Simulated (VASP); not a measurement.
# ZrB (Fm-3m) in VASP: settings compared

One crystal, ZrB, is run at these levels: PBE, PBE+D3(BJ), PBEsol; tasks: relaxation of cell and atoms.

All numbers are computed with VASP 6.6.1; they aren't measurements. Logs are shortened: lines on timing, memory, paths and dates and some standing lists are left out, and cuts for length are marked.

## 1. The structure

Symmetry: Fm-3m, No. 225, cubic system. Conventional cell: a = 4.650 Å, b = 4.650 Å, c = 4.650 Å, α = 90.00°, β = 90.00°, γ = 90.00°. Around Zr (site symmetry m-3m) lie 6 B at 2.33 Å. Around B (site symmetry m-3m) lie 6 Zr at 2.33 Å.

## 2. Relaxation of cell and atoms, PBE

Input file INCAR:

```
SYSTEM = ZrB
PREC     = Accurate       ! precision mode
ENCUT    = 600            ! plane-wave cutoff, eV
EDIFF    = 1E-6           ! SCF threshold, eV
ISMEAR   = -1             ! smearing method
SIGMA    = 0.05           ! smearing width, eV
LREAL    = .FALSE.        ! projectors in reciprocal space
LASPH    = .TRUE.         ! aspherical terms in the spheres
NELM     = 60             ! most SCF steps
ALGO     = Normal         ! electronic algorithm
ISIF     = 3              ! what is computed and relaxed
LWAVE    = .FALSE.        ! write WAVECAR
LCHARG   = .FALSE.        ! write CHGCAR
GGA      = PE             ! functional
IBRION   = 2              ! ionic algorithm
NSW      = 60             ! ionic steps
EDIFFG   = -0.005         ! ionic threshold
```

Input file KPOINTS:

```
regular mesh
0
G
  8 8 8
  0 0 0
```

Input file POSCAR:

```
ZrB
1.0
    0.0000000000      2.3250000000      2.3250000000
    2.3250000000      0.0000000000      2.3250000000
    2.3250000000      2.3250000000      0.0000000000
Zr B
1 1
Direct
    0.0000000000      0.0000000000      0.0000000000
    0.5000000000      0.5000000000      0.5000000000
```

Potentials or basis: VASP PAW PBE potentials, release 64 (Zr_sv, B).

Command:

```
> cat potpaw_PBE.64/Zr_sv/POTCAR potpaw_PBE.64/B/POTCAR > POTCAR
> mpirun -np 1 vasp_std > vasp.out
```

OUTCAR:

```text
SYSTEM = ZrB
   PREC = Accurate
   ENCUT = 600
   EDIFF = 1E-6
   ISMEAR = -1
   LREAL = .FALSE.
   LASPH = .TRUE.
   NELM = 60
   ISIF = 3
   GGA = PE
   IBRION = 2
   NSW = 60
   EDIFFG = -0.005

 ion  position               nearest neighbor table
   1  0.000  0.000  0.000-   2 2.33   2 2.33   2 2.33   2 2.33   2 2.33   2 2.33
   2  0.500  0.500  0.500-   1 2.33   1 2.33   1 2.33   1 2.33   1 2.33   1 2.33

  LATTYP: Found a face centered cubic cell.
 ALAT       =     4.6500000000

  Lattice vectors:

 A1 = (   0.0000000000,   2.3250000000,   2.3250000000)
 A2 = (   2.3250000000,   0.0000000000,   2.3250000000)
 A3 = (   2.3250000000,   2.3250000000,   0.0000000000)

Analysis of symmetry for initial positions (statically):
=====================================================================
 Subroutine PRICEL returns:
 Original cell was already a primitive cell.

 Routine SETGRP: Setting up the symmetry group for a
 face centered cubic supercell.

 Subroutine GETGRP returns: Found 48 space group operations
 (whereof 48 operations were pure point group operations)
 out of a pool of 48 trial point group operations.

The static configuration has the point symmetry O_h .

Analysis of symmetry for dynamics (positions and initial velocities):
=====================================================================
 Subroutine PRICEL returns:
 Original cell was already a primitive cell.

 Routine SETGRP: Setting up the symmetry group for a
 face centered cubic supercell.

 Subroutine GETGRP returns: Found 48 space group operations
 (whereof 48 operations were pure point group operations)
 out of a pool of 48 trial point group operations.

The dynamic configuration has the point symmetry O_h .

 Subroutine INISYM returns: Found 48 space group operations
 (whereof 48 operations are pure point group operations),
 and found     1 'primitive' translations

----------------------------------------------------------------------------------------

                                     Primitive cell

  volume of cell :      25.1362

  direct lattice vectors                    reciprocal lattice vectors
     0.000000000  2.325000000  2.325000000    -0.215053763  0.215053763  0.215053763
     2.325000000  0.000000000  2.325000000     0.215053763 -0.215053763  0.215053763
     2.325000000  2.325000000  0.000000000     0.215053763  0.215053763 -0.215053763

  length of vectors
     3.288046533  3.288046533  3.288046533     0.372484045  0.372484045  0.372484045

  position of ions in fractional coordinates (direct lattice)
     0.000000000  0.000000000  0.000000000
     0.500000000  0.500000000  0.500000000

  ion indices of the primitive-cell ions
   primitive index   ion index
                 1           1
                 2           2

----------------------------------------------------------------------------------------

 KPOINTS: regular mesh

Automatic generation of k-mesh.
 Grid dimensions read from file:
 generate k-points for:    8    8    8

 Generating k-lattice:

  Cartesian coordinates                     Fractional coordinates (reciprocal lattice)
    -0.026881720  0.026881720  0.026881720     0.125000000  0.000000000  0.000000000
     0.026881720 -0.026881720  0.026881720     0.000000000  0.125000000  0.000000000
     0.026881720  0.026881720 -0.026881720     0.000000000  0.000000000  0.125000000

  Length of vectors
     0.046560506  0.046560506  0.046560506

  Shift w.r.t. Gamma in fractional coordinates (k-lattice)
     0.000000000  0.000000000  0.000000000

 Subroutine IBZKPT returns following result:
 ===========================================

 Found     29 irreducible k-points:

 Following reciprocal coordinates:
            Coordinates               Weight
  0.000000  0.000000  0.000000      1.000000
  0.125000  0.000000  0.000000      8.000000
  0.250000  0.000000  0.000000      8.000000
  0.375000  0.000000  0.000000      8.000000
  0.500000  0.000000  0.000000      4.000000
  0.125000  0.125000  0.000000      6.000000
[... 16 lines left out ...]
[... 41 lines left out ...]
  ---------------------------------------------------
  free energy    TOTEN  =       -15.57987945 eV

  energy without entropy =      -15.56879532  energy(sigma->0) =      -15.57433738

------------------------ aborting loop because EDIFF is reached ----------------------------------------

  FORCE on cell =-STRESS in cart. coord.  units (eV):
  Direction    XX          YY          ZZ          XY          YZ          ZX
  --------------------------------------------------------------------------------------
  -------------------------------------------------------------------------------------
  Total        5.5177257      5.5177257      5.5177257     -0.0000000      0.0000000      0.0000000
  in kB      351.6995568    351.6995568    351.6995568     -0.0000000      0.0000000      0.0000000
  external PRESSURE =     351.6995568 kB  Pullay stress =       0.0000000 kB
[... 89 lines left out ...]
  FREE ENERGIE OF THE ION-ELECTRON SYSTEM (eV)
  ---------------------------------------------------
  free  energy   TOTEN  =       -16.0010666469 eV

  energy  without entropy=      -15.9901918011  energy(sigma->0) =      -15.99562922

[... ionic steps 4 to 15 ...]

--------------------------------------- Ionic step       16  -------------------------------------------

 number of electron      15.0000000 magnetization

------------------------ aborting loop because EDIFF is reached ----------------------------------------

  FORCE on cell =-STRESS in cart. coord.  units (eV):
  Direction    XX          YY          ZZ          XY          YZ          ZX
  --------------------------------------------------------------------------------------
  -------------------------------------------------------------------------------------
  Total        0.0428837      0.0428837      0.0428837      0.0000000     -0.0000000      0.0000000
  in kB        2.3307709      2.3307709      2.3307709      0.0000000     -0.0000000      0.0000000
  external PRESSURE =       2.3307709 kB  Pullay stress =       0.0000000 kB
[... 57 lines left out ...]
  energy  without entropy=      -15.9910303907  energy(sigma->0) =      -15.99644931

--------------------------------------- Ionic step       18  -------------------------------------------

 number of electron      15.0000000 magnetization

 Free energy of the ion-electron system (eV)
  ---------------------------------------------------
  ext. energy  EPLUGINS =         0.00000000
  ---------------------------------------------------
  free energy    TOTEN  =       -16.00187707 eV

  energy without entropy =      -15.99103467  energy(sigma->0) =      -15.99645587

 E-fermi :   7.4665     XC(G=0): -11.4685

 val. band max:        7.4093982884   @ k =   0.5000   0.2500   0.0000
 cond. band min:       7.5066701727   @ k =   0.3750   0.2500   0.1250
 fundamental gap:      0.0972718843
 Fermi energy:         7.4665285559

 k-point     1 :       0.0000    0.0000    0.0000
  band No.  band energies     occupation
      1     -40.0509      2.00000
      2     -17.8770      2.00000
      3     -17.8770      2.00000
      4     -17.8770      2.00000
      5      -0.5936      2.00000
      6       9.1825      0.00000
      7       9.1825      0.00000
      8       9.1825      0.00000
      9      10.5733      0.00000
     10      10.5733      0.00000
     11      10.8672      0.00000
[... 309 lines left out ...]
 k-point    24 :      -0.3750    0.2500    0.1250
  band No.  band energies     occupation
      1     -39.9838      2.00000
      2     -18.3353      2.00000
      3     -18.0759      2.00000
      4     -17.9805      2.00000
      5       2.6058      2.00000
      6       4.6165      2.00000
      7       6.4296      2.00000
      8       6.7843      2.00000
      9      11.7362      0.00000
     10      11.8157      0.00000
     11      13.1549      0.00000

 [... further k-points ...]

------------------------ aborting loop because EDIFF is reached ----------------------------------------

  FORCE on cell =-STRESS in cart. coord.  units (eV):
  Direction    XX          YY          ZZ          XY          YZ          ZX
  --------------------------------------------------------------------------------------
  -------------------------------------------------------------------------------------
  Total       -0.0026012     -0.0026012     -0.0026012     -0.0000000      0.0000000     -0.0000000
  in kB       -0.1411649     -0.1411649     -0.1411649     -0.0000000      0.0000000     -0.0000000
  external PRESSURE =      -0.1411649 kB  Pullay stress =       0.0000000 kB
[... 17 lines left out ...]
  FREE ENERGIE OF THE ION-ELECTRON SYSTEM (eV)
  ---------------------------------------------------
  free  energy   TOTEN  =       -16.0018770699 eV

  energy  without entropy=      -15.9910346696  energy(sigma->0) =      -15.99645587

 reached required accuracy - stopping structural energy minimisation
```

Run time: 58 s. Hardware: 1 thread of Intel Xeon Platinum 8375C at 2.90GHz (Ice Lake), shared host; peak memory 0.17 GiB.

Results:

- Free energy: -16.0019 eV
- Relaxed volume: 14.76 Å³/atom
- Relaxed cell: a = 3.469 Å, b = 3.469 Å, c = 3.469 Å, α = 60.00°, β = 60.00°, γ = 60.00°
- Space group after relaxing (to 0.05 Å): Fm-3m (No. 225)
- Energy gained by relaxing: 211.0 meV/atom
- Ionic steps: 18
- Pressure after relaxing: 0.0 GPa
- Band gap on the k mesh: none (metal or under the smearing width)

Step by step:
```
step  energy change (eV)  largest force (eV/Å)  pressure (GPa)  volume (Å³)
   1              0.0000                0.0000           35.17        25.14
   2              0.1664                0.0000          -22.36        36.57
   3             -0.4212                0.0000           -1.18        29.74
   4             -0.4220                0.0000           -0.18        29.55
   5             -0.4219                0.0000            0.31        29.46
   6             -0.4219                0.0000            0.33        29.46
   7             -0.4219                0.0000            0.31        29.46
   8             -0.4219                0.0000            0.30        29.46
   9             -0.4219                0.0000            0.30        29.46
  10             -0.4219                0.0000            0.29        29.46
  11             -0.4220                0.0000            0.30        29.46
  12             -0.4220                0.0000            0.30        29.46
  13             -0.4220                0.0000            0.30        29.47
  14             -0.4220                0.0000            0.30        29.47
  15             -0.4220                0.0000            0.27        29.47
  16             -0.4220                0.0000            0.23        29.48
  17             -0.4220                0.0000            0.17        29.49
  18             -0.4220                0.0000           -0.01        29.52
```

Final structure:
```
CELL_PARAMETERS angstrom
0.00000 2.45307 2.45307
2.45307 0.00000 2.45307
2.45307 2.45307 0.00000
ATOMIC_POSITIONS crystal
Zr 0.00000 0.00000 0.00000
B 0.50000 0.50000 0.50000
```

Levels at points of the mesh, in eV from the Fermi level:
```
           k point  band 6  band 7  band 8  band 9  band 10  band 11
(0.00, 0.00, 0.00)    1.72    1.72    1.72    3.11     3.11     3.40
(0.50, 0.00, 0.00)   -3.82   -1.18   -1.18    4.78     4.78     6.04
(0.50, 0.50, 0.00)   -0.82   -0.80    2.02    2.02     4.52     5.69
```

Caveat: the volume moved by over 15 % at a fixed basis, so the end points are rough; the volume moved by +17 % from the deposited cell, more than functionals usually miss. Zero-point motion and thermal expansion aren't in these numbers.

## 3. Relaxation of cell and atoms, PBE+D3(BJ)

Input file INCAR:

```
ALGO = Normal
EDIFF = 1E-7
EDIFFG = -0.01
ENCUT = 600
GGA = PE
IBRION = 2
ISIF = 3
ISMEAR = -1
IVDW = 12
LASPH = True
LCHARG = False
LREAL = False
LWAVE = False
NELM = 80
NSW = 60
PREC = Accurate
SIGMA = 0.05
```

Input file KPOINTS:

```
k-points
0
Gamma
  8 8 8
```

POSCAR is that of step 2.

Potentials or basis: VASP PAW PBE potentials, release 64 (Zr_sv, B).

Command:

```
> cat potpaw_PBE.64/Zr_sv/POTCAR potpaw_PBE.64/B/POTCAR > POTCAR
> mpirun -np 1 vasp_std > vasp.out
```

It took 91 s on 1 thread of Intel Xeon Platinum 8259CL at 2.50GHz (Skylake/Cascade Lake), shared host; peak memory 0.18 GiB.

The run converged. Its results:

- Free energy: -16.7750 eV
- Relaxed volume: 14.37 Å³/atom
- Relaxed cell: a = 3.438 Å, b = 3.438 Å, c = 3.438 Å, α = 60.00°, β = 60.00°, γ = 60.00°
- Space group after relaxing (to 0.05 Å): Fm-3m (No. 225)
- Energy gained by relaxing: 147.0 meV/atom
- Ionic steps: 17
- Pressure after relaxing: 0.0 GPa
- Band gap on the k mesh: none (metal or under the smearing width)
- Dispersion energy per atom: -0.392 eV

Step by step:
| step | energy change (eV) | largest force (eV/Å) | pressure (GPa) | volume (Å³) |
| --- | --- | --- | --- | --- |
| 1 | 0.0000 | 0.0000 | 29.19 | 25.14 |
| 2 | 0.1433 | 0.0000 | -21.22 | 34.42 |
| 3 | -0.2936 | 0.0000 | -0.89 | 28.89 |
| 4 | -0.2941 | 0.0000 | -0.12 | 28.76 |
| 5 | -0.2940 | 0.0000 | 0.32 | 28.68 |
| 6 | -0.2940 | 0.0000 | 0.32 | 28.68 |
| 7 | -0.2940 | 0.0000 | 0.29 | 28.69 |
| 8 | -0.2940 | 0.0000 | 0.29 | 28.69 |
| 9 | -0.2940 | 0.0000 | 0.29 | 28.69 |
| 10 | -0.2940 | 0.0000 | 0.29 | 28.69 |
| 11 | -0.2940 | 0.0000 | 0.29 | 28.69 |
| 12 | -0.2940 | 0.0000 | 0.29 | 28.69 |
| 13 | -0.2940 | 0.0000 | 0.28 | 28.69 |
| 14 | -0.2940 | 0.0000 | 0.27 | 28.69 |
| 15 | -0.2940 | 0.0000 | 0.22 | 28.70 |
| 16 | -0.2940 | 0.0000 | 0.16 | 28.71 |
| 17 | -0.2941 | 0.0000 | 0.03 | 28.73 |

Final structure:
```
Zr B
1.0
     0.00000    2.43095    2.43095
     2.43095    0.00000    2.43095
     2.43095    2.43095    0.00000
Zr B
1 1
Direct
  0.00000 0.00000 0.00000
  0.50000 0.50000 0.50000
```

Levels at points of the mesh, in eV from the Fermi level:
| k point | band 5 | band 6 | band 7 | band 8 | band 9 | band 10 | band 11 |
| --- | --- | --- | --- | --- | --- | --- | --- |
| (0.00, 0.00, 0.00) | -8.12 | 1.75 | 1.75 | 1.75 | 3.20 | 3.20 | 3.47 |
| (0.50, 0.00, 0.00) | -4.13 | -3.89 | -1.22 | -1.22 | 4.93 | 4.93 | 6.25 |
| (0.50, 0.50, 0.00) | -6.19 | -0.85 | -0.76 | 2.09 | 2.09 | 4.67 | 5.88 |

Caveat: the volume moved by +14 % from the deposited cell, more than functionals usually miss; pairwise dispersion overbinds metals, which lowers pressure and volume. Zero-point motion and thermal expansion aren't in these numbers.

## 4. Relaxation of cell and atoms, PBEsol

Input file INCAR:

```
  PREC = Accurate
  ENCUT = 600
  EDIFF = 1E-6
  ISMEAR = -1
  SIGMA = 0.05
  LREAL = False
  LASPH = True
  NELM = 60
  ALGO = Normal
  ISIF = 3
  LWAVE = False
  LCHARG = False
  GGA = PS
  IBRION = 2
  NSW = 40
  EDIFFG = -0.01
```

Input file KPOINTS:

```
Automatic mesh
0
Gamma
  8 8 8
```

POSCAR is that of step 3.

Command:

```
> cat potpaw_PBE.64/Zr_sv/POTCAR potpaw_PBE.64/B/POTCAR > POTCAR
> mpirun -np 1 vasp_std > vasp.out
```

Wall time 73 s (1 thread of Intel Xeon Platinum 8259CL at 2.50GHz (Skylake/Cascade Lake), shared host); peak memory 0.17 GiB.

It converged, with:

```
Free energy                            : -16.9181 eV
Relaxed volume                         : 14.39 Å³/atom
Relaxed cell                           : a = 3.440 Å, b = 3.440 Å, c = 3.440 Å, α = 60.00°, β = 60.00°, γ = 60.00°
Space group after relaxing (to 0.05 Å) : Fm-3m (No. 225)
Energy gained by relaxing              : 152.6 meV/atom
Ionic steps                            : 17
Pressure after relaxing                : 0.1 GPa
Band gap on the k mesh                 : none (metal or under the smearing width)
```

The path:
| step | energy change (eV) | largest force (eV/Å) | pressure (GPa) | volume (Å³) |
| --- | --- | --- | --- | --- |
| 1 | 0.0000 | 0.0000 | 29.88 | 25.14 |
| 2 | 0.1604 | 0.0000 | -21.75 | 34.66 |
| 3 | -0.3047 | 0.0000 | -0.95 | 28.95 |
| 4 | -0.3052 | 0.0000 | -0.13 | 28.81 |
| 5 | -0.3051 | 0.0000 | 0.32 | 28.73 |
| 6 | -0.3051 | 0.0000 | 0.34 | 28.74 |
| 7 | -0.3051 | 0.0000 | 0.31 | 28.74 |
| 8 | -0.3051 | 0.0000 | 0.30 | 28.74 |
| 9 | -0.3051 | 0.0000 | 0.30 | 28.74 |
| 10 | -0.3051 | 0.0000 | 0.29 | 28.74 |
| 11 | -0.3051 | 0.0000 | 0.30 | 28.74 |
| 12 | -0.3051 | 0.0000 | 0.30 | 28.74 |
| 13 | -0.3051 | 0.0000 | 0.30 | 28.74 |
| 14 | -0.3051 | 0.0000 | 0.31 | 28.74 |
| 15 | -0.3051 | 0.0000 | 0.25 | 28.75 |
| 16 | -0.3051 | 0.0000 | 0.20 | 28.76 |
| 17 | -0.3052 | 0.0000 | 0.11 | 28.78 |

Final structure:
```
Zr B
1.0
     0.00000    2.43232    2.43232
     2.43232    0.00000    2.43232
     2.43232    2.43232    0.00000
Zr B
1 1
Cartesian
  0.0000 0.0000 0.0000
  2.4323 2.4323 2.4323
```

Levels at points of the mesh, in eV from the Fermi level:
| k point | band 6 | band 7 | band 8 | band 9 | band 10 | band 11 |
| --- | --- | --- | --- | --- | --- | --- |
| (0.00, 0.00, 0.00) | 1.71 | 1.71 | 1.71 | 3.19 | 3.19 | 3.49 |
| (0.50, 0.00, 0.00) | -3.91 | -1.22 | -1.22 | 4.92 | 4.92 | 6.24 |
| (0.50, 0.50, 0.00) | -0.89 | -0.75 | 2.11 | 2.11 | 4.67 | 5.87 |

Caveat: the PAW data sets were made with another functional, which shifts forces and pressure a little; the volume moved by +14 % from the deposited cell, more than functionals usually miss. Zero-point motion and thermal expansion aren't in these numbers.

## 5. The runs side by side

| level | gap on the mesh (eV) | pressure (GPa) | relaxed volume (Å³/atom) |
| --- | --- | --- | --- |
| PBE | none | 0.0 | 14.76 |
| PBE+D3(BJ) | none | 0.0 | 14.37 |
| PBEsol | none | 0.1 | 14.39 |

Alike in all rows: task relaxation of cell and atoms; potentials or basis VASP PAW PBE potentials, release 64 (Zr_sv, B); no spin polarisation; cell relaxed; k mesh 8 × 8 × 8; cutoff (eV) 600; smearing fermi-dirac 0.05 eV.

Caveats: the volume moved by +14 % from the deposited cell, more than functionals usually miss (some runs); the volume moved by over 15 % at a fixed basis, so the end points are rough (some runs); the volume moved by +17 % from the deposited cell, more than functionals usually miss (some runs); pairwise dispersion overbinds metals, which lowers pressure and volume (some runs); the PAW data sets were made with another functional, which shifts forces and pressure a little (some runs).

Total energies depend on the potentials used, so only differences within one code and one set of settings carry meaning.
